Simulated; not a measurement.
HfS3 (P2_1/m) from a database structure at its r2SCAN+rVV10 geometry, run at 2 levels of theory. Calculated for a static, non-magnetic cell.

The HSE06 input:
```yaml
crystal:
  lattice:
    - [5.1035873865, 0.0, 0.0101814078]
    - [0.0, 3.597207175, 0.0]
    - [-1.1803783633, 0.0, 8.9067317649]
  atoms:
    - { symbol: Hf, position: [0.2850505182, 0.75, 0.6547319476] }
    - { symbol: Hf, position: [0.7149494818, 0.25, 0.3452680524] }
    - { symbol: S, position: [0.8767473747, 0.75, 0.1699147579] }
    - { symbol: S, position: [0.1232526253, 0.25, 0.8300852421] }
    - { symbol: S, position: [0.2376784851, 0.25, 0.4466781051] }
    - { symbol: S, position: [0.7623215149, 0.75, 0.5533218949] }
    - { symbol: S, position: [0.5301971971, 0.25, 0.8276407114] }
    - { symbol: S, position: [0.4698028029, 0.75, 0.1723592886] }
kpoints:
  mp_grid: { grid: [4, 4, 2] }
  band_path:
    path:
      - [0.0, 0.0, 0.0]
      - [0.0, 0.5, 0.0]
      - [0.0, 0.5, 0.5]
      - [0.0, 0.0, 0.5]
      - [-0.5, 0.0, 0.5]
      - [-0.5, 0.5, 0.5]
      - [-0.5, 0.5, 0.0]
      - [-0.5, 0.0, 0.0]
      - [0.205729, 0.0, -0.049479]
      - [0.0, 0.0, 0.25]
    npoints: 1
hamiltonian:
  xc: hse06
scf:
  occupations: { method: fixed }
  n_extra_bands: 6
output:
  forces: true
  stress: true
  eigenvalues: true
  write_density: true
  write_potential: true
  elf: true
  volumetric_format: npy
```

Main results, then, where recorded, the levels near the gap in eV from the Fermi energy (columns number the bands from 0), one row a point of the path (Γ, Z, D, B, A, E, C₂, Y₂, (0.206, 0, -0.049), B–Γ (0.50)):
```
Crystal: 8 atoms, lattice volume = 163.559 Å³
Symmetry: 4 space group operations
Space group: P21/m (ITA 11)
```
```
Basis set: ecut = 420 eV, 3193 PW (Γ)
Bands: 50, of which v1, the nominal top of the filled ones, is band 44 counted from 1 (43 counted from 0)
k-points: 18 of 32
Exchange kernel: α = 0.2500, screened, ω = 0.2079 Å⁻¹, Wigner–Seitz truncation, v(0) = 1036.4319 eV·Å³, q-mesh 4×4×2
hybrid outer 1: dexx = +4.301e-2 eV, tail = 2.21e-3 eV
hybrid outer 2: dexx = +5.291e-6 eV, tail = 1.57e-7 eV, Δε = 8.53e-3 eV, ΔF = 8.48e-3 eV/Å
hybrid outer 3: dexx = +5.687e-9 eV, tail = 3.17e-9 eV, Δε = 2.01e-4 eV, ΔF = 8.78e-5 eV/Å
Free energy (F): -36868.891119 eV
Fermi energy:    8.580032 eV
--- Forces (eV/Å), atoms counted from 1 ---
  atom   1  Hf      0.00031      0.00000      0.04319
  atom   2  Hf    -0.00031      0.00000    -0.04319
  atom   3  S     -0.21511      0.00000      0.11125
  atom   4  S       0.21511      0.00000    -0.11125
  atom   5  S       0.00030      0.00000      0.03144
  atom   6  S     -0.00030      0.00000    -0.03144
  atom   7  S     -0.21789      0.00000    -0.10444
  atom   8  S       0.21789      0.00000      0.10444
--- Stress (GPa, compression-positive) ---
        0.144413       0.000000       0.025378
        0.000000       1.120817       0.000000
        0.025378       0.000000       0.869014
  P = ⅓ Tr σ = 0.7114 GPa (7.114 kbar)
```
```tsv
band_41	band_42	band_43	band_44	band_45	band_46
-0.307	-0.132	-0.002	2.022	2.813	4.781
-2.007	-0.916	-0.916	4.664	4.664	5.280
-2.110	-0.911	-0.911	4.711	4.711	5.315
-0.326	-0.195	-0.049	1.996	2.839	4.804
-0.553	-0.317	-0.271	2.380	2.606	2.810
-1.691	-1.193	-1.193	2.789	2.789	4.651
-1.808	-1.079	-1.079	2.772	2.772	4.552
-0.264	-0.180	-0.179	2.339	2.620	2.797
-0.325	-0.246	0.013	2.227	2.821	4.112
-0.314	-0.164	-0.030	2.003	2.833	4.793
```

The HSE06 gap is indirect, 1.98 eV (k = (0.206, 0, -0.049) to B), below the direct gap of 2.02 eV at Γ. The lowest empty level at Γ lies only 27 meV higher, so the place of the conduction bottom isn't settled.

PBE0. Against the first input these blocks differ (the band path and keys that only write files left aside):
```yaml
hamiltonian:
  xc: pbe0
```

```
Basis set: ecut = 420 eV, 3193 PW (Γ)
Bands: 50, of which v1, the nominal top of the filled ones, is band 44 counted from 1 (43 counted from 0)
k-points: 18 of 32
hybrid outer 1: dexx = +6.149e-2 eV, tail = 2.44e-3 eV
hybrid outer 2: dexx = +6.942e-6 eV, tail = 2.16e-7 eV, Δε = 6.27e-3 eV, ΔF = 8.54e-3 eV/Å
hybrid outer 3: dexx = +9.195e-9 eV, tail = 5.11e-9 eV, Δε = 1.81e-4 eV, ΔF = 8.10e-5 eV/Å
Free energy (F): -36865.451006 eV
Fermi energy:    8.218837 eV
--- Forces (eV/Å), atoms counted from 1 ---
  atom   1  Hf      0.00015      0.00000      0.05122
  atom   2  Hf    -0.00015      0.00000    -0.05122
  atom   3  S     -0.24321      0.00000      0.10951
  atom   4  S       0.24321      0.00000    -0.10951
  atom   5  S       0.00032      0.00000      0.03290
  atom   6  S     -0.00032      0.00000    -0.03290
  atom   7  S     -0.24493      0.00000    -0.10014
  atom   8  S       0.24493      0.00000      0.10014
--- Stress (GPa, compression-positive) ---
        0.055740       0.000000       0.023254
        0.000000       1.062219       0.000000
        0.023254       0.000000       0.823576
  P = ⅓ Tr σ = 0.6472 GPa (6.472 kbar)
```
```tsv
band_41	band_42	band_43	band_44	band_45	band_46
-0.322	-0.137	0.000	2.733	3.529	5.497
-2.039	-0.939	-0.939	5.385	5.385	6.016
-2.147	-0.933	-0.933	5.434	5.434	6.052
-0.342	-0.201	-0.047	2.705	3.557	5.521
-0.571	-0.328	-0.282	3.091	3.320	3.528
-1.718	-1.220	-1.220	3.508	3.508	5.373
-1.837	-1.105	-1.105	3.491	3.491	5.271
-0.275	-0.188	-0.185	3.050	3.334	3.514
-0.339	-0.255	0.009	2.940	3.536	4.837
-0.330	-0.170	-0.028	2.713	3.550	5.509
```

With PBE0 the valence top lies at k = (0.206, 0, -0.049) and the conduction bottom at B, 2.70 eV higher; the smallest vertical gap, at Γ, is 2.73 eV. The lowest empty level at Γ lies only 28 meV higher, so the place of the conduction bottom isn't settled. With the atoms held, the mean pressure is +0.6 GPa (compression positive). (The program warns that its thresholds are loose for a hybrid's stress.)

Totals of different functionals can't be compared.

The runs are scalar-relativistic, without spin-orbit coupling.

The meshes of the hybrids are coarse, so their gaps aren't converged to the digits shown.

Time and hardware: 5 timed runs behind this (inputs of 8 atoms) took 35 s to 6.2 min of wall time each (median 4.9 min), on 4 threads of AMD EPYC (Zen 3). Among them: PBE band structure, 35 s; r2SCAN+rVV10 relaxation, 4.9 min; PBE0 single point, 5.3 min; HSE06 single point, 6.2 min. Launch command: `dft run input.yaml --threads 4 --pin off --max-ram 7372MiB --backend cpu --events-out ev --progress --plain --runs-dir out`. This isn't a like-for-like benchmark. The hosts were shared, so the times are rough. The program was a development build.
